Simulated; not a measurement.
**CrBr2 under changes of volume**

One of the cells (29.557 Å³/atom); the others are scaled copies at fixed shape and fractional positions:

```
CELL_PARAMETERS angstrom
3.74467 -1.83106 0.00000
3.74467 1.83106 0.00000
-0.72685 0.00000 6.46595
ATOMIC_POSITIONS crystal
Br 0.35423 0.35423 0.76677
Br 0.64577 0.64577 0.23323
Cr 0.00000 0.00000 0.00000
```

The cell is a database's computed one.

```yaml
Program: an electronic-structure code
Functional: r2SCAN
Potentials_or_basis: all-electron LAPW, scalar-relativistic
Cutoff: 250 eV (chosen from the basis error)
Basis_error_allowed: 0.002 eV/atom
k_mesh: 8 × 8 × 4
Occupations: fermi-dirac, width 0.05 eV
Spin: collinear spin, ferromagnetic start
Starting_moments: "[0.0, 0.0, 3.0] μB"
```

```tsv
volume (Å³/atom)	energy over the lowest point (meV/atom)	pressure (GPa)	largest force (eV/Å)
27.783	7.19	2.0	0.379
28.374	1.86	1.0	0.211
28.966	0.00	0.1	0.062
29.557	1.22	-0.7	0.101
30.148	?	?	?
30.739	11.69	-2.1	0.353
31.330	20.35	-2.6	0.467
```

Q: What does the run at 30.148 Å³/atom give?

A: Energy over the lowest point 5.21 meV/atom; pressure -1.4 GPa; largest force 0.231 eV/Å.

Worked out: A Birch-Murnaghan fit of order 3 (a polynomial in V^(-2/3)) to the other rows has its minimum at 29.02 Å³/atom with B0 = V·E''(V) = 41 GPa and B' = 4.6 at fixed shape and positions, which overstates the stiffness. It gives 5.22 meV/atom at 30.148 Å³/atom, against the run's 5.21, and -dE/dV = -1.4 GPa, against -1.4.

Energies are extrapolated to zero smearing.

Time and hardware: 7 timed runs behind this (r2SCAN single point; inputs of 3 atoms) took 44 to 46 s of wall time each (median 45 s), on 4 threads of Intel Xeon Platinum 8259CL (Skylake/Cascade Lake). Launch command: `dft run input.yaml --threads 4 --pin off --max-ram 12288MiB --backend cpu --events-out ev --progress --plain --runs-dir out`. The hosts were shared, so the times are rough. The program was a development build.
